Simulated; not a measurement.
LiH₂N: checking a database structure before trusting its electric field gradients

The cell is a structure deposited in the COD, atoms as given.

Space group I-4 (No. 82); a = 5.0431, c = 10.2262 Å.

| site | Wyckoff | site symmetry | x | y | z |
| --- | --- | --- | --- | --- | --- |
| Li1 | 4f | 2.. | 0.0000 | 0.5000 | 0.0030 |
| Li3 | 2a | -4.. | 0.0000 | 0.0000 | 0.0000 |
| Li4 | 2d | -4.. | 0.5000 | 0.0000 | 0.2500 |
| H5 | 8g | 1 | 0.1300 | 0.1500 | 0.3820 |
| H9 | 8g | 1 | 0.2700 | 0.3200 | 0.3060 |
| N | 8g | 1 | 0.2660 | 0.2540 | 0.3870 |

One atom of each set is listed; the run and its k-mesh use a cell of 16 atoms with edges of 6.23, 6.23, 6.23 Å.

Level of theory: DFT, PBE, plane waves and PAW, scalar-relativistic, 420 eV cutoff, Γ-centred 8×8×8 k-points, Fermi–Dirac smearing 0.02 eV.

Task: Do the atoms and the cell lie near the calculated equilibrium?

Result: No. The largest force is 12 eV/Å, on atom 13 (N: 2 H at 0.86–0.89 Å, 4 Li at 2.07–2.24 Å), and the pressure is 27.9 GPa. Bonds to hydrogen as short as 0.86 Å are the usual result of locating hydrogen with X-rays, and they can account for much of this: hydrogen has to be relaxed before the gradients can be taken for those of the compound.

The run behind this (16 atoms in its input) needed 67 s of wall time on one thread of Arm Neoverse N1. The command was `dft run input.yaml --threads 1 --pin off --max-ram 2560MiB --backend cpu --events-out ev --progress --plain --runs-dir out`. The host was shared, and the program was a development build.
